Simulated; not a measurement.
LiO:

```
O Li
1.0
     2.67161    0.00000    0.00000
     0.00000    2.67161    0.00000
     0.00000    0.00000    2.13188
O Li
1 1
Direct
  0.50000 0.50000 0.50000
  0.00000 0.00000 0.00000
```

The cell comes from a database or a generator and needn't be the stable form of this composition.

Base run:

```yaml
Program: an electronic-structure code
Functional: revPBE
Potentials_or_basis: built-in PAW
Cutoff: "420 eV (not typed: the program's choice for these potentials)"
k_mesh: 10 × 10 × 12
Occupations: fermi-dirac, width 0.05 eV
Spin: no spin polarisation
```

Its results: band gap on the k mesh none (metal or under the smearing width); pressure 2.2 GPa.

The run is repeated on the same cell with these changes: functional from revPBE to RPBE. What comes out?

Band gap on the k mesh none (metal or under the smearing width); pressure 3.0 GPa.

Caveats: an odd number of electrons without spin polarisation forces a metal; a magnetic or distorted state may lie lower; the PAW data sets come from PBE, with cores solved anew for the run's functional, which leaves a small shift of forces and pressure.

Wall times with 2 atoms in the input: RPBE band structure, 0.9 s; revPBE band structure, 0.92 s. They ran on 2 threads of Intel Xeon 6975P-C (Granite Rapids). The times give a sense of scale, and aren't a controlled comparison. The hosts were shared with other jobs. The program was a development build.
